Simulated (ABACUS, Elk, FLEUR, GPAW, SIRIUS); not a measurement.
**Equation of state of InAs under PBEsol**

```
In As
1.0
     0.00000    3.01800    3.01800
     3.01800    0.00000    3.01800
     3.01800    3.01800    0.00000
In As
1 1
Direct
  0.00000 0.00000 0.00000
  0.75000 0.75000 0.75000
```

The cell was scaled at fixed shape and fractions and run with SIRIUS, all-electron FP-LAPW, apw+lo standard; PBEsol, k mesh 8 × 8 × 8 on the cell of 2 atoms, fermi-dirac occupations of 0.05 eV, no spin polarisation, no spin-orbit coupling. Energies are those that the program minimises, any entropy of the smearing included. For a metal such a mesh isn't converged to the digits shown.

| V (Å³/atom) | energy over the lowest row (meV/atom) |
| --- | --- |
| 25.8396 | 39.91 |
| 26.3894 | 22.59 |
| 26.9391 | 10.29 |
| 27.4889 | ? |
| 28.0387 | 0.00 |
| 28.5885 | 0.59 |
| 29.1383 | 5.10 |

Question: Fit the third-order Birch-Murnaghan form, give V0, B0 and B′, and predict the energy left open.

Answer: With y = (V0/V)^(2/3), E = E0 + (9 V0 B0/16) [(y - 1)³ B′ + (y - 1)² (6 - 4y)]. Least squares through the rows shown give V0 = 28.1920 Å³/atom, E0 = -0.27 meV, B0 = 56.86 GPa (1 eV/Å³ = 160.218 GPa) and B′ = 3.95, with a largest miss of 0.12 meV, so B0 and B′ are loose. At V = 27.4889 the form with these constants gives 2.97 meV; the run gave 3.10 meV an atom. Other set-ups at this level, from all their volumes (Å³/atom, GPa): ABACUS, PseudoDojo NC SR 0.4.1 PBEsol standard, plane waves: V0 28.249, B0 55.72; Elk, all-electron APW+lo, large basis: V0 28.209, B0 55.8; FLEUR, all-electron, FLAPW: V0 28.207, B0 55.96; GPAW, PAW data sets generated for this functional: V0 28.116, B0 56.44. Measured volume: 27.8 Å³/atom at 298.15 K (a printed reference work), so the fit lies +1.4 % from it. The runs are for a static lattice.

Wall time of the runs with 2 atoms in the input, where recorded: PBEsol equation of state in GPAW, 1.9 min on one thread. They ran on Arm Neoverse V1 or Intel Xeon 6975P-C (Granite Rapids). The hosts were shared with other jobs, which can slow a run.
